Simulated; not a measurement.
Runs of the program on TaRu. It takes space group Pm-3m (No. 221, cubic). Conventional cell: a = 3.187 Å, b = 3.187 Å, c = 3.187 Å, α = 90.00°, β = 90.00°, γ = 90.00°. Ta (site symmetry m-3m) has 8 Ru at 2.76 Å as nearest neighbours. Ru (site symmetry m-3m) is surrounded by 8 Ta at 2.76 Å.

| level | gap on the mesh (eV) | pressure (GPa) | relaxed volume (Å³/atom) |
| --- | --- | --- | --- |
| PBE+D4 | none | 0.0 | 15.75 |
| PBE+D3(BJ) | none | 0.0 | 15.59 |
| PBE | none | 0.0 | (a) |
| PBE+D3(BJ)-ATM | none | 0.0 | 15.68 |

Alike in all rows: task relaxation of cell and atoms; potentials or basis built-in PAW; no spin polarisation; cell relaxed; k mesh 8 × 8 × 8; cutoff (eV) 420; smearing fermi-dirac 0.05 eV.

Q: Fill in the values left out.

A: (a) 16.00.

Caveats: the plane-wave basis is chosen anew once the cell has moved, so the energies of steps on either side of that aren't comparable; pairwise dispersion overbinds metals, which lowers pressure and volume (some runs).

A k mesh can miss the band edges, and the runs leave out spin-orbit coupling on Ru, Ta.

A gap of «none» marks a metal or a gap under the smearing width.

Timing: 4 timed runs behind this (inputs of 2 atoms) took 4.4 to 4.9 s of wall time each, on 2 threads of Arm Neoverse V1. Among them: PBE cell relaxation, 4.4 s; PBE+D3(BJ) cell relaxation, 4.5 s; PBE+D4 cell relaxation, 4.8 s. This isn't a like-for-like benchmark. The hosts were shared, and the program was a development build.
